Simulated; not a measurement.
# AgBr (Fm-3m): convergence with k mesh

Aim: find how far k mesh must go before the results for AgBr settle, at PBE. This setting moves, with any that are tied to it; all else stays.

Program: an electronic-structure code. These are calculated values, not measurements. Logs are shortened: lines on timing, memory, paths and dates and some standing lists are left out, and cuts for length are marked.

## Step 1: Starting point

It takes space group Fm-3m (No. 225, cubic). The conventional cell has a = 5.740 Å, b = 5.740 Å, c = 5.740 Å, α = 90.00°, β = 90.00°, γ = 90.00°. Ag (site symmetry m-3m) has 6 Br at 2.87 Å as nearest neighbours. Br (site symmetry m-3m) has 6 Ag at 2.87 Å as nearest neighbours.

## Step 2: With k mesh 2 × 2 × 2

input.yaml reads:

```yaml
crystal:
  lattice:
    - [0.0, 2.87015, 2.87015]
    - [2.87015, 0.0, 2.87015]
    - [2.87015, 2.87015, 0.0]
  atoms:
    - { symbol: Ag, position: [0.0, 0.0, 0.0] }
    - { symbol: Br, position: [0.5, 0.5, 0.5] }
kpoints:
  mp_grid: { grid: [2, 2, 2] }
scf:
  occupations: { method: fermi_dirac, width: 0.05 }
hamiltonian:
  xc: pbe
  pseudopotentials: { kind: all_electron, lapw: { basis_error: 0.001 } }
output:
  forces: true
  stress: true
  eigenvalues: true
```

Potentials or basis: all-electron LAPW, scalar-relativistic.

The run is started by

```sh
dft run input.yaml --threads 1 --pin off --max-ram 3072MiB --backend cpu --events-out ev --progress --plain --runs-dir out
```

Run time: 1.9 s. Hardware: 1 thread of Arm Neoverse V1, shared host; peak memory 0.23 GiB.

What came out:

| Item | Value |
| --- | --- |
| Free energy | -215581.0874 eV |
| Pressure | 9.2 GPa |
| Band gap on the k mesh | 0.57 eV, indirect (least direct gap 2.38 eV) |

## Step 3: With k mesh 3 × 3 × 3

Changes to input.yaml since step 2:

```diff
@@ -9,3 +9,3 @@
 kpoints:
-  mp_grid: { grid: [2, 2, 2] }
+  mp_grid: { grid: [3, 3, 3] }
 scf:
```

Potentials or basis: all-electron LAPW, scalar-relativistic.

The run is started by

```sh
dft run input.yaml --threads 1 --pin off --max-ram 3072MiB --backend cpu --events-out ev --progress --plain --runs-dir out
```

Run time: 2.1 s. Hardware: 1 thread of Arm Neoverse V1, shared host; peak memory 0.23 GiB.

Results:

```yaml
Free_energy: -215581.9642 eV
Pressure: 3.2 GPa
Band_gap_on_the_k_mesh: 1.03 eV, indirect (least direct gap 2.57 eV)
```

## Step 4: With k mesh 4 × 4 × 4

Changes to input.yaml since step 3:

```diff
@@ -9,3 +9,3 @@
 kpoints:
-  mp_grid: { grid: [3, 3, 3] }
+  mp_grid: { grid: [4, 4, 4] }
 scf:
```

The run is started by

```sh
dft run input.yaml --threads 1 --pin off --max-ram 3072MiB --backend cpu --events-out ev --progress --plain --runs-dir out
```

It took 2.9 s on 1 thread of Arm Neoverse V1, shared host; peak memory 0.24 GiB.

Results:

```yaml
Free_energy: -215582.0450 eV
Pressure: 2.6 GPa
Band_gap_on_the_k_mesh: 0.67 eV, indirect (least direct gap 2.60 eV)
```

## Step 5: With k mesh 5 × 5 × 5

Changes to input.yaml since step 4:

```diff
@@ -9,3 +9,3 @@
 kpoints:
-  mp_grid: { grid: [4, 4, 4] }
+  mp_grid: { grid: [5, 5, 5] }
 scf:
```

The run is started by

```sh
dft run input.yaml --threads 1 --pin off --max-ram 3072MiB --backend cpu --events-out ev --progress --plain --runs-dir out
```

It took 3.3 s on 1 thread of Arm Neoverse V1, shared host; peak memory 0.24 GiB.

What came out:

| Item | Value |
| --- | --- |
| Free energy | -215582.0644 eV |
| Pressure | 2.4 GPa |
| Band gap on the k mesh | 0.81 eV, indirect (least direct gap 2.61 eV) |

## Step 6: With k mesh 6 × 6 × 6

Changes to input.yaml since step 5:

```diff
@@ -9,3 +9,3 @@
 kpoints:
-  mp_grid: { grid: [5, 5, 5] }
+  mp_grid: { grid: [6, 6, 6] }
 scf:
```

Potentials or basis: all-electron LAPW, scalar-relativistic.

The run is started by

```sh
dft run input.yaml --threads 1 --pin off --max-ram 3072MiB --backend cpu --events-out ev --progress --plain --runs-dir out
```

Run time: 4.5 s. Hardware: 1 thread of Arm Neoverse V1, shared host; peak memory 0.26 GiB.

Results:

| Item | Value |
| --- | --- |
| Free energy | -215582.0682 eV |
| Pressure | 2.3 GPa |
| Band gap on the k mesh | 0.67 eV, indirect (least direct gap 2.61 eV) |

## Step 7: With k mesh 8 × 8 × 8

Changes to input.yaml since step 6:

```diff
@@ -9,3 +9,3 @@
 kpoints:
-  mp_grid: { grid: [6, 6, 6] }
+  mp_grid: { grid: [8, 8, 8] }
 scf:
```

The run is started by

```sh
dft run input.yaml --threads 1 --pin off --max-ram 3072MiB --backend cpu --events-out ev --progress --plain --runs-dir out
```

Run time: 6.9 s. Hardware: 1 thread of Arm Neoverse V1, shared host; peak memory 0.29 GiB.

Results:

| Quantity | Value |
| --- | --- |
| Free energy | -215582.0695 eV |
| Pressure | 2.3 GPa |
| Band gap on the k mesh | 0.67 eV, indirect (least direct gap 2.61 eV) |

## Step 8: With k mesh 10 × 10 × 10

Changes to input.yaml since step 7:

```diff
@@ -9,3 +9,3 @@
 kpoints:
-  mp_grid: { grid: [8, 8, 8] }
+  mp_grid: { grid: [10, 10, 10] }
 scf:
```

The run is started by

```sh
dft run input.yaml --threads 1 --pin off --max-ram 3072MiB --backend cpu --events-out ev --progress --plain --runs-dir out
```

It took 10 s on 1 thread of Arm Neoverse V1, shared host; peak memory 0.33 GiB.

Results (log left out):

```yaml
Free_energy: -215582.0696 eV
Pressure: 2.3 GPa
Band_gap_on_the_k_mesh: 0.67 eV, indirect (least direct gap 2.61 eV)
```

## Step 9: With k mesh 12 × 12 × 12

Changes to input.yaml since step 8:

```diff
@@ -9,3 +9,3 @@
 kpoints:
-  mp_grid: { grid: [10, 10, 10] }
+  mp_grid: { grid: [12, 12, 12] }
 scf:
```

Potentials or basis: all-electron LAPW, scalar-relativistic.

The run is started by

```sh
dft run input.yaml --threads 1 --pin off --max-ram 3072MiB --backend cpu --events-out ev --progress --plain --runs-dir out
```

Output:

```text
Warning: RAYON_NUM_THREADS=1 ignored (pool sized by the plan → 1); use --threads N
LAPW: plane waves up to 7.497 Å⁻¹, error target 1.0e-3 eV per atom; small_component_spin mean_spin; Br in spheres of 1.352 Å, 25 of its electrons in bands, Dirac shells []; Ag in spheres of 1.518 Å, 19 of its electrons in bands, Dirac shells [] (how accurate: hamiltonian.pseudopotentials.lapw.basis_error, Limitations)
Engine: dft, aarch64-unknown-linux-gnu
Pseudopotentials: kind: all_electron
Pseudopotential: Ag, LAPW, valence charge 19, lapw/all_electron/scalar/gaussian/Ag, Koelling and Harmon's equation, gaussian nucleus
Pseudopotential: Br, LAPW, valence charge 25, lapw/all_electron/scalar/gaussian/Br, Koelling and Harmon's equation, gaussian nucleus
Functional definition: PBE
  parameter kappa = 0.804
  parameter beta = 0.06672455060314922
  exchange = pbe_x(kappa = kappa, mu = beta*pi^2/3)
  correlation = pbe_c(beta = beta)
Crystal: 2 atoms, lattice volume = 47.287 Å³
Basis set: ecut = 214.13892294720077 eV, 331 PW (Γ), exchange–correlation at level 2
Bands: 27, of which v1, the nominal top of the filled ones, is band 22 counted from 1 (21 counted from 0)
Symmetry: 48 space group operations
Space group: Fm-3m (ITA 225), of the structure as read, at distance tolerance 3.6e-5 Å
k-points: 72 of 1728
Non-local potential: Ag, projectors of the file, none
Non-local potential: Br, projectors of the file, none
Initial density: superposition of atomic densities (chi_scale 0.1, normalization cell, long waves kept (reshape's long-wave potential 0.00 eV rms))
Initial wavefunctions: plane waves of lowest kinetic energy (no species holds an atomic orbital)
Functional: x = pbe(κ = 0.804, μ = 0.2195149727645171), c = pbe(β = 0.06672455060314922)
iter 1 solved again at ethr=5.16e-4 eV; its pass at ethr=1.00e-1 eV (dr2=2.27e-1 eV) is discarded
SCF iter   1: F=—  HF=-215582.185348 eV  |F-HF|=—  |Δ(HF+E_count)|=         —  Δρ=1.51e-2  dr2=2.28e-1  ethr=5.16e-4  ⟨swp⟩=2.6  Hψ=12421  notcnv=0
preconditioner: auto → none  [insulator: Δε(μ)=0.576 eV  Ē_g=11.327 eV  σ=0.050 eV  W_gap=0.98  n_scr=14 (ndim 8)  ℏωp=22.9 eV  f_vac=0.094  D(μ)=0.00/eV (n_scr^D=0)  ε∞_Penn≈5.1]
iter 2 solved again at ethr=4.83e-6 eV; its pass at ethr=5.16e-4 eV (dr2=2.12e-3 eV) is discarded
SCF iter   2: F=—  HF=-215582.091333 eV  |F-HF|=—  |Δ(HF+E_count)|=   9.40e-2  Δρ=2.76e-3  dr2=2.13e-3  ethr=4.83e-6  ⟨swp⟩=2.0  Hψ=9955  notcnv=0
SCF iter   3: F=—  HF=-215582.069645 eV  |F-HF|=—  |Δ(HF+E_count)|=   2.17e-2  Δρ=2.45e-3  dr2=4.26e-3  ethr=4.83e-6  ⟨swp⟩=3.0  Hψ=6324  notcnv=0
SCF iter   4: F=—  HF=-215582.069423 eV  |F-HF|=—  |Δ(HF+E_count)|=   2.22e-4  Δρ=8.63e-4  dr2=4.70e-4  ethr=4.83e-6  ⟨swp⟩=2.0  Hψ=5625  notcnv=0
SCF iter   5: F=—  HF=-215582.069582 eV  |F-HF|=—  |Δ(HF+E_count)|=   1.59e-4  Δρ=1.57e-4  dr2=8.88e-6  ethr=1.07e-6  ⟨swp⟩=2.0  Hψ=5619  notcnv=0
SCF iter   6: F=—  HF=-215582.069594 eV  |F-HF|=—  |Δ(HF+E_count)|=   1.14e-5  Δρ=4.09e-5  dr2=8.03e-7  ethr=2.02e-8  ⟨swp⟩=3.0  Hψ=5788  notcnv=0
SCF iter   7: F=-215582.069595 eV  HF=-215582.069595 eV  |F-HF|=2.18e-8  |Δ(HF+E_count)|=   1.38e-6  Δρ=3.99e-6  dr2=8.07e-9  ethr=1.83e-9  ⟨swp⟩=3.0  Hψ=5948  notcnv=0
SCF 1 converged in 7 iterations: F = -215582.069595 eV  dr2 = 8.07e-9
SCF converged after 7 iterations
Free energy (F): -215582.069595 eV
Harris-Foulkes:  -215582.069595 eV  (|F-HF|=2.18e-8)
Internal energy: -215582.069588 eV  (E = F + TS)
E sigma→0 (E₀):  -215582.069591 eV
Entropy (-TS):   -0.000007 eV (-0.004 meV/atom)
Fermi energy:    10.497502 eV
--- Per-component energies (eV) ---
  E_band       = -2206.273699
  E_kinetic    = 223956.574139
  E_xc         = -6578.787587
  E_electrostatic = -432959.856140  (all electrons and nuclei)
  E_smearing   = -0.000007  (= −TS)
  E_closure    = 0.000000  (closes the sum)
  E_atoms      = -215577.112466  (free atoms, spherical and without spin; not in F)
  Σ components = -215582.069595   (vs F -215582.069595, Δ=0.00e0)
  Basis errors (estimates in eV, not in F): energy 3.6e-4 per atom: plane waves 3.4e-4 (1.8e-4 summed), levels above the bands 1.4e-93, relativity 1.1e-7, radial functions 2.4e-5, core shells 1.2e-7; eigenvalues (radial functions only) 5.2e-6; not estimated: angular momenta, meshes, grids; target (lapw.basis_error) 1.0e-3; muffin-tin radii Br 1.352 Å, Ag 1.518 Å
--- Forces (eV/Å), atoms counted from 1 ---
  atom   1  Ag    -0.00000000     0.00000000    -0.00000000
  atom   2  Br     0.00000000    -0.00000000     0.00000000
  max |Σ_I F_I| component: 8.35e-30 eV/Å
--- Stress (GPa, compression-positive) ---
        2.322386       0.000000       0.000000
        0.000000       2.322386       0.000000
        0.000000       0.000000       2.322386
  P = ⅓ Tr σ = 2.3224 GPa (23.224 kbar)
--- Band table (eV; the first three rows and the last of 72) ---
  k-point 0: bands = ["-221.8572", "-157.2728", "-157.2728", "-157.2728", "-80.0329", "-50.5666", "-50.5666", "-50.5659", "-50.5659", "-50.5659", "-43.5615", "-43.5615", "-43.5615", "-5.0164", "7.2710", "7.2710", "7.2710", "7.2710", "7.2710", "8.1332", "8.1332", "8.1332", "10.7416", "19.9932", "19.9932", "19.9932", "21.2072"]
  k-point 1: bands = ["-221.8572", "-157.2728", "-157.2728", "-157.2728", "-80.0329", "-50.5666", "-50.5666", "-50.5659", "-50.5659", "-50.5659", "-43.5616", "-43.5615", "-43.5615", "-4.9887", "7.0529", "7.0529", "7.1364", "7.2906", "7.2906", "7.9064", "8.3827", "8.3827", "11.1708", "19.2033", "19.8795", "19.8795", "21.2244"]
  k-point 2: bands = ["-221.8572", "-157.2728", "-157.2728", "-157.2728", "-80.0329", "-50.5666", "-50.5666", "-50.5659", "-50.5659", "-50.5659", "-43.5619", "-43.5615", "-43.5615", "-4.9115", "6.6049", "6.6873", "6.6873", "7.3447", "7.3447", "7.7393", "8.8370", "8.8370", "12.0527", "18.1167", "19.2192", "19.2192", "21.0383"]
  k-point 71: bands = ["-221.8572", "-157.2728", "-157.2728", "-157.2728", "-80.0328", "-50.5666", "-50.5666", "-50.5658", "-50.5658", "-50.5658", "-43.5626", "-43.5626", "-43.5622", "-4.5058", "5.8613", "6.1162", "6.1162", "7.6820", "7.6939", "7.7788", "7.7788", "8.5374", "13.8570", "17.2169", "17.7448", "17.7448", "22.9123"]
```

Run time: 15 s. Hardware: 1 thread of Arm Neoverse V1, shared host; peak memory 0.39 GiB.

Results:

```yaml
Free_energy: -215582.0696 eV
Pressure: 2.3 GPa
Band_gap_on_the_k_mesh: 0.67 eV, indirect (least direct gap 2.61 eV)
```

## Step 10: Summary

```
      k mesh  energy less the tightest run, at zero smearing (meV/atom)  pressure (GPa)  gap on the mesh (eV)  SCF cycles  CPU time (s)  peak memory (GiB)
   2 × 2 × 2                                                     491.52            9.16                 0.567           7           1.9               0.23
   3 × 3 × 3                                                      52.72            3.19                 1.031           7           2.1               0.23
   4 × 4 × 4                                                      12.33            2.60                 0.668           7           2.9               0.24
   5 × 5 × 5                                                       2.59            2.39                 0.813           7           3.3               0.24
   6 × 6 × 6                                                       0.70            2.34                 0.673           7           4.5               0.26
   8 × 8 × 8                                                       0.06            2.32                 0.673           7           6.9               0.29
10 × 10 × 10                                                       0.00            2.32                 0.673           7            10               0.33
12 × 12 × 12                                                       0.00            2.32                 0.673           7            15               0.39
```

Against the tightest run, the energy stays within 1 meV/atom from 6 × 6 × 6 on; the pressure stays within 0.1 GPa from 5 × 5 × 5 on; the gap on the mesh stays within 0.01 eV from 6 × 6 × 6 on. Meshes of other sizes hit other points, so gaps and Fermi surfaces needn't settle smoothly. The tightest run that finished is the yardstick and may itself not be fully converged.
